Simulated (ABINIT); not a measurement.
A run of ABINIT 10.8.3 (patched build) is set up as follows.

File run.abi:

```
# Pseudopotentials
pp_dirpath "./"
pseudos "Ti.GGA_PBE-JTH.xml, C.GGA_PBE-JTH.xml"

# Structure
acell 9.6980666236 9.6980666236 9.6980666236
rprim
     0.3002142299     0.1733287664     0.9379917670
    -0.3002142299     0.1733287664     0.9379917670
     0.0000000000    -0.3466575329     0.9379917670
ntypat 2
znucl 22 6
natom 3
typat 1 1 2
xred
     0.7545021700     0.7545021700     0.7545021700
     0.2454978300     0.2454978300     0.2454978300
     0.5000000000     0.5000000000     0.5000000000

# Plane-wave basis
ecut 19.0
pawecutdg 38.0

# k points
kptopt 1
ngkpt 10 10 10
nshiftk 1
shiftk 0.0 0.0 0.0

# Exchange and correlation
ixc 11

# Bands and occupations
nband 18
occopt 3
tsmear 0.05 eV

# SCF cycle
nstep 100
tolvrs 1.0e-9

# Output
iomode 3
prtwf 0
prtden 0
prteig 0
prtebands 0
enunit 1
```

Potentials or basis: JTH PAW PBE v2.0.

Run with:

```bash
$ abinit run.abi > log 2>&1
```

Task: Estimate the largest force.

Result: 0.051 eV/Å.

Task: What does it give for the band gap on the k mesh?

Result: None (metal or under the smearing width).

Task: What does it give for the pressure?

Result: 1.0 GPa.

Stress tensor (GPa, compression positive):
```
0.85 0.00 0.00
0.00 0.85 0.00
0.00 0.00 1.22
```

Cost: the PBE single point behind this (3 atoms in its input) took 2.7 min of wall time on one thread of Arm Neoverse V1. The host was shared with other jobs.
